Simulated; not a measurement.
This script for a band structure of CdS, space group Fm-3m with the Python package of the program (0.2.0) holds a mistake.

Script `cds.py`:
```python
# -*- coding: utf-8 -*-
"""Bands of CdS along a path through the zone."""

import dft as az
import numpy as np

params = {
    "mesh": (6, 6, 6),
    "filling": "fixed",
    "n_empty": 6,
}


def main():
    cell = (
        az.Lattice.of((0.0, 2.753244, 2.753244), (2.753244, 0.0, 2.753244), (2.753244, 2.753244, 0.0))
        .atom("Cd", (0.0, 0.0, 0.0))
        .atom("S", (0.5, 0.5, 0.5))
    )

    # high-symmetry points in fractions of the reciprocal vectors
    path = [
        ("K", (0.375, 0.375, 0.75)),
        ("G", (0.0, 0.0, 0.0)),
        ("L", (0.5, 0.5, 0.5)),
        ("W", (0.5, 0.25, 0.75)),
        ("X", (0.5, 0.0, 0.5)),
    ]
    model = (
        cell.calculation()
        .functional(az.Functional.LDA)
        .kpoints(*params["mesh"])
        .occupations(params["filling"])
        .band_structure([point for _, point in path], intervals=6)
        .scf(extra_bands=params["n_empty"])
        .density_of_states(energy_step=0.2, nscf_kmesh_spacing=0.24)
        .band_table()
    )
    outcome = model.run(threads=1)
    data = outcome.report

    energy = data["free_energy_ev"]
    print("F of the CdS cell: {:.6f} eV = {:.6f} Ry = {:.6f} Ha".format(energy, energy / 13.605693, energy / 27.211386))
    print("Fermi level {:.4f} eV, {} k-points, {} symmetry operations".format(data["fermi_energy_ev"], data["n_kpoints"], data["n_symmetry_ops"]))

    dos = outcome.density_of_states()
    energy = np.asarray(dos.energies_ev) - dos.fermi_ev
    top = min(levels[-1] for levels in data["eigenvalues_ev"]) - dos.fermi_ev  # the computed bands end here
    for spin, channel in enumerate(dos.channels):
        g = np.asarray(channel.g_bin_mean_per_ev)
        peak = np.where(np.abs(energy) < 8, g, 0).argmax()
        print(f"channel {spin}: g(E_F) = {np.interp(0.0, energy, g):.3f} states/eV, highest peak within 8 eV {g[peak]:.2f} at {energy[peak]:.2f} eV")
    grid = np.arange(-10, min(8, top), 0.25)
    columns = [grid] + [np.interp(grid, energy, ch.g_bin_mean_per_ev) for ch in dos.channels]
    np.savetxt("dos_cds.dat", np.column_stack(columns), fmt="%.3f", header="E-EF (eV), states/eV by channel")

    bands = outcome.band_structure()
    fermi = bands.fermi_energy_ev
    print(f"zero of the bands: {fermi:.3f} eV, the Fermi level found on the SCF mesh")
    for spin, channel in enumerate(bands.channels):
        print("channel", spin, "- computed levels within 4 eV of the Fermi level")
        for i, (label, _) in enumerate(path):
            levels = channel.eigenvalues_ev[i * 6] - fermi
            print(f"  {label:3s}", " ".join(f"{e:7.3f}" for e in levels if abs(e) < 4))


if __name__ == "__main__":
    main()
```

```console
$ python cds.py
DeckWarning: basis.ecutwfc = 420 eV, auto-derived from the records' recommended cutoffs: set by Cd (normal level)
RunWarning: iter 1: σ=0 fill of 13 bands saw a band overlap (occupied 9.2169 eV > unoccupied 9.1095 eV) — on an unconverged iterate often a transient of an unconverged empty band; one that stands at [...]
RunWarning: the bands overlap at the fill by count (13 filled at each k-point of a channel): the highest filled level, 9.118757 eV at k-index 3, stands 0.0319 eV over the lowest empty one, 9.086834 [...]
F of the CdS cell: -8988.406316 eV = -660.635685 Ry = -330.317843 Ha
Fermi level 9.1188 eV, 16 k-points, 48 symmetry operations
channel 0: g(E_F) = 0.342 states/eV, highest peak within 8 eV 20.57 at -7.68 eV
zero of the bands: 9.119 eV, the Fermi level found on the SCF mesh
channel 0 - computed levels within 4 eV of the Fermi level
  K    -3.598  -3.543  -1.382   1.870
  G    -0.736  -0.736  -0.736   0.567
  L     0.000   0.000   3.296
  W    -3.168  -3.168  -2.922   3.179
  X    -2.109  -2.109  -0.032
```
(Warnings from the package without file and line, shortened.)

No error stopped it. What is wrong with the input all the same?

The fault: fixed occupations, though the bands overlap at this level of theory. Mended:

```diff
--- before
+++ after
@@ -8,3 +8,4 @@
     "mesh": (6, 6, 6),
-    "filling": "fixed",
+    "filling": "fermi_dirac",
+    "smearing_width": 0.1,
     "n_empty": 6,
@@ -32,3 +33,3 @@
         .kpoints(*params["mesh"])
-        .occupations(params["filling"])
+        .occupations(params["filling"], width=params["smearing_width"])
         .band_structure([point for _, point in path], intervals=6)
```

After the fix:

```console
$ python cds.py
DeckWarning: basis.ecutwfc = 420 eV, auto-derived from the records' recommended cutoffs: set by Cd (normal level)
F of the CdS cell: -8988.415626 eV = -660.636369 Ry = -330.318185 Ha
Fermi level 9.3108 eV, 16 k-points, 48 symmetry operations
channel 0: g(E_F) = 0.018 states/eV, highest peak within 8 eV 20.39 at -7.90 eV
zero of the bands: 9.311 eV, the Fermi level found on the SCF mesh
channel 0 - computed levels within 4 eV of the Fermi level
  K    -3.801  -3.742  -1.591   1.678
  G    -0.950  -0.950  -0.950   0.371
  L    -0.212  -0.212   3.101
  W    -3.373  -3.373  -3.120   2.978
  X    -2.318  -2.318  -0.218
```
(Warnings from the package without file and line.)

File `dos_cds.dat` afterwards:
```text
# E-EF (eV), states/eV by channel
-10.000 0.000
-9.750 0.000
-9.500 0.000
-9.250 0.000
-9.000 0.000
-8.750 0.000
-8.500 0.000
-8.250 1.556
-8.000 13.300
-7.750 16.626
-7.500 5.242
-7.250 1.532
-7.000 0.459
-6.750 0.003
-6.500 0.000
-6.250 0.000
-6.000 0.000
-5.750 0.000
-5.500 0.000
-5.250 0.017
-5.000 0.288
-4.750 0.767
-4.500 1.168
-4.250 2.165
-4.000 1.739
-3.750 0.660
-3.500 0.390
-3.250 0.753
-3.000 0.919
-2.750 0.944
-2.500 1.313
-2.250 1.493
-2.000 1.518
-1.750 1.598
-1.500 1.602
-1.250 1.638
-1.000 1.712
-0.750 1.680
-0.500 1.309
-0.250 0.283
0.000 0.018
0.250 0.054
0.500 0.093
0.750 0.138
1.000 0.181
1.250 0.225
1.500 0.278
1.750 0.345
2.000 0.422
2.250 0.518
2.500 0.673
2.750 0.961
3.000 1.018
3.250 1.067
3.500 1.552
3.750 0.483
4.000 0.092
4.250 0.022
4.500 0.437
4.750 0.809
5.000 1.001
5.250 0.888
5.500 0.907
5.750 1.305
6.000 1.961
6.250 1.156
6.500 1.051
6.750 2.264
7.000 2.415
7.250 2.249
7.500 2.168
7.750 1.543
```

Total energies depend on the potentials; only differences at equal settings carry meaning. A total without «per atom» is that of the cell as typed. For a metal this k-point mesh is coarse: on a finer one energies can move by several to tens of meV an atom and pressures by half a GPa or more, differences at one mesh by less. The zero of the levels is a convention of the potentials, so an absolute Fermi energy is no work function. This is a high-temperature or high-pressure form, not the ambient phase. Semilocal functionals can close the gap of narrow semiconductors, so an overlap this small needn't be real. The structure comes from a database of computed cells and needn't be a stable or known phase. Levels are Kohn-Sham eigenvalues on this mesh, without spin-orbit coupling. The density of states is complete only as far up as bands were computed. Hardware and time: 2.7 s on 1 thread of Arm Neoverse V1, with other jobs on the host, peak memory 0.34 GiB.
